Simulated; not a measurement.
Does this entry for Li5SnP3 lie near equilibrium?

The cell is a Materials Project structure (computed, not necessarily an observed phase), taken as it stands.

Space group C2/c (No. 15); a = 13.3753, b = 6.0072, c = 8.4987 Å, β = 108.54°.

```csv
site,Wyckoff,site symmetry,x,y,z
Li1,8f,1,0.3297,0.7532,0.9096
Li2,8f,1,0.3339,0.2452,0.9240
Li5,4e,2,0.5000,0.2531,0.2500
Sn,4e,2,0.5000,0.7663,0.2500
P13,4a,-1,0.0000,0.0000,0.0000
P15,8f,1,0.3347,0.9901,0.1703
```

One atom of each set is listed; the run and its k-mesh use a cell of 18 atoms with edges of 7.33, 7.33, 8.50 Å.

The numbers come from a DFT calculation (PBE, plane waves and PAW, scalar-relativistic, 420 eV cutoff, Γ-centred 5×5×4 k-points, Fermi–Dirac smearing 0.02 eV).

**Question.** Do the atoms and the cell lie near the calculated equilibrium?

**Answer.** Yes. The largest force is 0.059 eV/Å, on atom 7 (Li: 4 P at 2.58–2.67 Å; also 4 Li at 2.92–2.98 Å), and the pressure is -0.1 GPa.

A run of the calculation behind this (18 atoms in its input) needed 33 s of wall time on one thread of Intel Xeon 6975P-C (Granite Rapids). The host was shared with other jobs. The program was a development build.
